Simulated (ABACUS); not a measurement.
# HfZrC2 (P4/mmm) in ABACUS: equation of state

Aim: energy against volume of HfZrC2 in PBEsol, for its equilibrium volume and stiffness.

Everything below comes from runs of ABACUS 3.10.1. Logs are shortened: lines on timing, memory, paths and dates and some standing lists are left out, and cuts for length are marked.

**1. Starting point**

Symmetry: P4/mmm, No. 123, tetragonal system. The conventional cell has a = 3.306 Å, b = 3.306 Å, c = 4.668 Å, α = 90.00°, β = 90.00°, γ = 90.00°. Hf (site symmetry 4/mmm) has 6 C at 2.33 to 2.34 Å as nearest neighbours. Zr (site symmetry 4/mmm) is surrounded by 6 C at 2.33 to 2.34 Å. C (site symmetry 4/mmm) has 2 Zr at 2.33 Å and 4 Hf at 2.34 Å as nearest neighbours. C (site symmetry 4/mmm) has 2 Hf at 2.33 Å and 4 Zr at 2.34 Å as nearest neighbours.

The cell comes from a database or a generator and needn't be the stable form of this composition.

**2. Equation of state, PBEsol, 11.99 Å³/atom (volume scaled by 0.94)**

Input file INPUT:

```
INPUT_PARAMETERS
suffix              HfZrC2
calculation         scf
basis_type          pw
pseudo_dir          ./
symmetry            1
dft_functional      pbesol
ecutwfc             82
pseudo_rcut         7
nspin               1
nbands              20
ks_solver           dav
smearing_method     fd
smearing_sigma      0.00367493
scf_thr             1e-08
scf_nmax            100
mixing_type         broyden
mixing_beta         0.7
cal_force           1
cal_stress          1
kpar                4
```

Input file STRU:

```
ATOMIC_SPECIES
Hf 178.4900 Hf.upf
Zr 91.2240 Zr.upf
C 12.0110 C.upf

LATTICE_CONSTANT
1.8897261246

LATTICE_VECTORS
3.2388039055 0.0000000000 0.0000000000
0.0000000000 3.2388039055 0.0000000000
0.0000000000 0.0000000000 4.5726029439

ATOMIC_POSITIONS
Direct

Hf
0.0
1
0.0000000000 0.0000000000 0.0000000000 1 1 1

Zr
0.0
1
0.5000000000 0.5000000000 0.5000000000 1 1 1

C
0.0
2
0.5000000000 0.5000000000 0.0000000000 1 1 1
0.0000000000 0.0000000000 0.5000000000 1 1 1
```

Input file KPT:

```
K_POINTS
0
Gamma
8 8 6 0 0 0
```

Potentials or basis: PseudoDojo NC SR 0.4.1 PBEsol standard, plane waves.

On the command line:

```sh
$ OMP_NUM_THREADS=1 mpirun -np 4 abacus > log
```

running log:

```text
ABACUS v3.10.1

               Atomic-orbital Based Ab-initio Computation at UStc

 ------------------------------------------------------------------------------------

 READING GENERAL INFORMATION
                           global_out_dir = OUT.HfZrC2/
                           global_in_card = INPUT
                               pseudo_dir = ./
                              orbital_dir =
                                    DSIZE = 4
                                    GSIZE = 1

 READING UNITCELL INFORMATION
                                    ntype = 3
                  lattice constant (Bohr) = 1.88973
              lattice constant (Angstrom) = 1

 READING ATOM TYPE 1
                               atom label = Hf
                      L=0, number of zeta = 1
                      L=1, number of zeta = 1
                      L=2, number of zeta = 1
             number of atom for this type = 1

 READING ATOM TYPE 2
                               atom label = Zr
                      L=0, number of zeta = 1
                      L=1, number of zeta = 1
                      L=2, number of zeta = 1
             number of atom for this type = 1

 READING ATOM TYPE 3
                               atom label = C
                      L=0, number of zeta = 1
                      L=1, number of zeta = 1
                      L=2, number of zeta = 1
             number of atom for this type = 2

                        TOTAL ATOM NUMBER = 4
DIRECT COORDINATES
    atom                   x                   y                   z     mag                  vx                  vy                  vz
taud_Hf1            0.0000000000        0.0000000000        0.0000000000  0.0000        0.0000000000        0.0000000000        0.0000000000
taud_Zr1            0.5000000000        0.5000000000        0.5000000000  0.0000        0.0000000000        0.0000000000        0.0000000000
taud_C1            0.5000000000        0.5000000000        0.0000000000  0.0000        0.0000000000        0.0000000000        0.0000000000
taud_C2            0.0000000000        0.0000000000        0.5000000000  0.0000        0.0000000000        0.0000000000        0.0000000000

                          Volume (Bohr^3) = 323.69
                             Volume (A^3) = 47.9659

 Lattice vectors: (Cartesian coordinate: in unit of a_0)
              +3.2388                  +0                  +0
                   +0             +3.2388                  +0
                   +0                  +0             +4.5726
 Reciprocal vectors: (Cartesian coordinate: in unit of 2 pi/a_0)
            +0.308756                  -0                  +0
                   -0           +0.308756                  -0
                   +0                  -0           +0.218694
 The esolver type has been set to : ksdft_pw

                PAO radial cut off (Bohr) = 7

 Read in pseudopotential file is Hf.upf
                     pseudopotential type = NC
          exchange-correlation functional = PBESOL
                 nonlocal core correction = 1
                        valence electrons = 12
                                     lmax = 3
                           number of zeta = 4
                     number of projectors = 8
                           L of projector = 0
                           L of projector = 0
                           L of projector = 1
                           L of projector = 1
                           L of projector = 2
                           L of projector = 2
                           L of projector = 3
                           L of projector = 3
                PAO radial cut off (Bohr) = 7

 Read in pseudopotential file is Zr.upf
                     pseudopotential type = NC
          exchange-correlation functional = PBESOL
                 nonlocal core correction = 1
                        valence electrons = 12
                                     lmax = 2
                           number of zeta = 4
                     number of projectors = 6
                           L of projector = 0
[... 5 lines left out ...]
                PAO radial cut off (Bohr) = 7

 Read in pseudopotential file is C.upf
                     pseudopotential type = NC
          exchange-correlation functional = PBESOL
                 nonlocal core correction = 1
                        valence electrons = 4
                                     lmax = 1
                           number of zeta = 2
                     number of projectors = 4
                           L of projector = 0
                           L of projector = 0
                           L of projector = 1
                           L of projector = 1
     initial pseudo atomic orbital number = 28

 SETUP THE ELECTRONS NUMBER
            electron number of element Hf = 12
      total electron number of element Hf = 12
            electron number of element Zr = 12
      total electron number of element Zr = 12
             electron number of element C = 4
       total electron number of element C = 8
            AUTOSET number of electrons:  = 32
                           occupied bands = 16
                                   NBANDS = 20
                                   NLOCAL = 36

%%%%%%%%%%%%%%%%%%%%%%%%%%%%%%%%%%%%%%%%%%%%%%%%%%%%%%%%%%%%%%%%%%%%%%%%%%%%%%%%%%%%%%%%%%%%%%%%%%%%%%%%%%
 Warning: the number of valence electrons in pseudopotential > 4 for Hf: [Xe] 4f14 5d2 6s2
 Warning: the number of valence electrons in pseudopotential > 4 for Zr: [Kr] 4d2 5s2
 Pseudopotentials with additional electrons can yield (more) accurate outcomes, but may be less efficient.
 If you're confident that your chosen pseudopotential is appropriate, you can safely ignore this warning.
%%%%%%%%%%%%%%%%%%%%%%%%%%%%%%%%%%%%%%%%%%%%%%%%%%%%%%%%%%%%%%%%%%%%%%%%%%%%%%%%%%%%%%%%%%%%%%%%%%%%%%%%%%

 SETUP THE PLANE WAVE BASIS
 energy cutoff for charge/potential (unit:Ry) = 328
            fft grid for charge/potential = [ 36, 36, 50 ]
                        fft grid division = [ 1, 1, 1 ]
        big fft grid for charge/potential = [ 36, 36, 50 ]
[... 40 lines left out ...]
                     BRAVAIS LATTICE NAME = 05. Tetrogonal P (simple)
                                    ibrav = 5
                                    IBRAV = 5
                                  BRAVAIS = SIMPLE TETROGONAL CELL
                       LATTICE CONSTANT A = 3.2388
                                C/A RATIO = 1.41182
Original cell was already a primitive cell.
                        ROTATION MATRICES = 16
              PURE POINT GROUP OPERATIONS = 16
                   SPACE GROUP OPERATIONS = 16
                              POINT GROUP = D_4h
               POINT GROUP IN SPACE GROUP = D_4h

 SETUP K-POINTS
                                    nspin = 1
                   Input type of k points = Monkhorst-Pack(Gamma)
                                   nkstot = 384
                       right hand lattice = 1
(for reciprocal lattice: )
                             BRAVAIS TYPE = 5
                     BRAVAIS LATTICE NAME = 05. Tetrogonal P (simple)
                                    ibrav = 5
                       right hand lattice = 1
(for k-lattice: )
                             BRAVAIS TYPE = 5
                     BRAVAIS LATTICE NAME = 05. Tetrogonal P (simple)
                                    ibrav = 5
                       right hand lattice = 1
                        ROTATION MATRICES = 16
                               nkstot_ibz = 60
K-POINTS REDUCTION ACCORDING TO SYMMETRY
     IBZ    DIRECT_X    DIRECT_Y    DIRECT_Z  WEIGHT  ibz2bz
       1  0.00000000  0.00000000  0.00000000  0.0026       0
       2  0.12500000  0.00000000  0.00000000  0.0104       1
       3  0.25000000  0.00000000  0.00000000  0.0104       2
       4  0.37500000  0.00000000  0.00000000  0.0104       3
       5  0.50000000  0.00000000  0.00000000  0.0052       4
       6  0.12500000  0.12500000  0.00000000  0.0104       9
[... 22 lines left out ...]
      29  0.50000000  0.37500000  0.16666667  0.0208      92
      30  0.50000000  0.50000000  0.16666667  0.0052     100
[... 30 further k points ...]

                               nkstot now = 60
[... K-POINTS DIRECT COORDINATES: 60 rows ...]

           k-point number in this process = 15
       minimum distributed K point number = 15
[... stars of the k points ...]

[... K-POINTS CARTESIAN COORDINATES: 15 rows ...]

[... K-POINTS DIRECT COORDINATES: 15 rows ...]

 SETUP PLANE WAVES FOR WAVE FUNCTIONS
     energy cutoff for wavefunc (unit:Ry) = 82
              fft grid for wave functions = [ 36, 36, 50 ]
                    number of plane waves = 5175
                         number of sticks = 293

 PARALLEL PW FOR WAVE FUNCTIONS
     PROC   COLUMNS(POT)             PW
        1            293           5175
 --------------- sum -------------------
        1            293           5175

 SETUP NONLOCAL PSEUDOPOTENTIALS IN PLANE WAVE BASIS
 Hf non-local projectors:
 projector 1 L=0
 projector 2 L=0
 projector 3 L=1
 projector 4 L=1
 projector 5 L=2
 projector 6 L=2
 projector 7 L=3
 projector 8 L=3
 Zr non-local projectors:
 projector 1 L=0
 projector 2 L=0
 projector 3 L=1
 projector 4 L=1
 projector 5 L=2
 projector 6 L=2
 C non-local projectors:
 projector 1 L=0
 projector 2 L=0
 projector 3 L=1
 projector 4 L=1
      TOTAL NUMBER OF NONLOCAL PROJECTORS = 66

 Init Non-Local PseudoPotential table :
 Init Non-Local-Pseudopotential done.

                                     npwx = 4129

 Make real space PAO into reciprocal space.
       max mesh points in Pseudopotential = 701
     dq(describe PAO in reciprocal space) = 0.01
                                    max q = 1091

 number of pseudo atomic orbitals for Hf is 4
WARNING: norm of atomic wavefunction # 3 of atomic type Hf is 0.99632, renormalized
WARNING: norm of atomic wavefunction # 4 of atomic type Hf is 0.993441, renormalized

 number of pseudo atomic orbitals for Zr is 4
WARNING: norm of atomic wavefunction # 3 of atomic type Zr is 0.998132, renormalized
WARNING: norm of atomic wavefunction # 4 of atomic type Zr is 0.988444, renormalized

 number of pseudo atomic orbitals for C is 2
WARNING: norm of atomic wavefunction # 1 of atomic type C is 0.999989, renormalized
WARNING: norm of atomic wavefunction # 2 of atomic type C is 0.999526, renormalized

 -------------------------------------------
 SELF-CONSISTENT
 -------------------------------------------
                                 init_chg = atomic

 PW ALGORITHM --------------- ION=   1  ELEC=   1--------------------------------

 Density error is 1.11784008099
                          Error Threshold = 0.01
----------------------------------------------------------
     Energy           Rydberg                 eV
----------------------------------------------------------
 E_KohnSham     -237.7591386797      -3234.8790376165
 E_Harris       -240.4167303078      -3271.0374267149
 E_Fermi        1.1034712276         15.0134962739
----------------------------------------------------------
[... 99 lines left out ...]
 Density error is 7.72284928761e-09
                          Error Threshold = 1.35770824801e-09
----------------------------------------------------------
     Energy           Rydberg                 eV
----------------------------------------------------------
 E_KohnSham     -238.2573665015      -3241.6577748952
 E_KS(sigma->0) -238.2572117984      -3241.6556700516
 E_Harris       -238.2577911804      -3241.6635529477
 E_band         -7.6014075619        -103.4224556615
 E_one_elec     -11.8568505165       -161.3207273586
 E_Hartree      24.4184735857        332.2303772279
 E_xc           -57.0336417625       -775.9825056606
 E_Ewald        -193.7850384020      -2636.5807094167
 E_entropy(-TS) -0.0003094062        -0.0042096872
 E_descf        0.0000000000         0.0000000000
 E_exx          0.0000000000         0.0000000000
 E_Fermi        1.1876726767         16.1591157621
----------------------------------------------------------

 charge density convergence is achieved
 final etot is -3241.6577749 eV
 EFERMI = 16.159115762 eV

 STATE ENERGY(eV) AND OCCUPATIONS    NSPIN == 1
 1/15 kpoint (Cartesian) = 0.0000 0.0000 0.0000 (4129 pws)
       1       -44.5589     0.00520833
       2       -31.4797     0.00520833
       3       -13.4418     0.00520833
       4       -13.1892     0.00520833
       5       -13.1892     0.00520833
       6       -9.70588     0.00520833
[... 122 lines left out ...]
      19        19.2207    5.32030e-29
      20        19.2572    2.56383e-29

[... levels at 9 further k points ...]

------------------------------------------------------------------------------------------
 TOTAL-FORCE (eV/Angstrom)
------------------------------------------------------------------------------------------
                       Hf1         0.0000000000         0.0000000000         0.0000000000
                       Zr1         0.0000000000         0.0000000000         0.0000000000
                        C1         0.0000000000         0.0000000000         0.0000000000
                        C2         0.0000000000         0.0000000000         0.0000000000
------------------------------------------------------------------------------------------

----------------------------------------------------------------
 TOTAL-STRESS (KBAR)
----------------------------------------------------------------
       104.9764666582         0.0000000000         0.0000000000
         0.0000000000       104.9764666582         0.0000000000
         0.0000000000         0.0000000000       109.9787269370
----------------------------------------------------------------
 TOTAL-PRESSURE: 106.643887 KBAR

 --------------------------------------------
 !FINAL_ETOT_IS -3241.6577748951845024 eV
 --------------------------------------------
```

It took 16 s on 4 MPI ranks of Intel Xeon 6975P-C (Granite Rapids), shared host; peak memory 0.48 GiB.

What came out:

```
Free energy            : -3241.6578 eV
Pressure               : 10.7 GPa
Band gap on the k mesh : none (metal or under the smearing width)
```

Caveat: there are fewer bands than atomic start orbitals, so a level may be missed at k points of high symmetry.

[end of part 1 of 2]
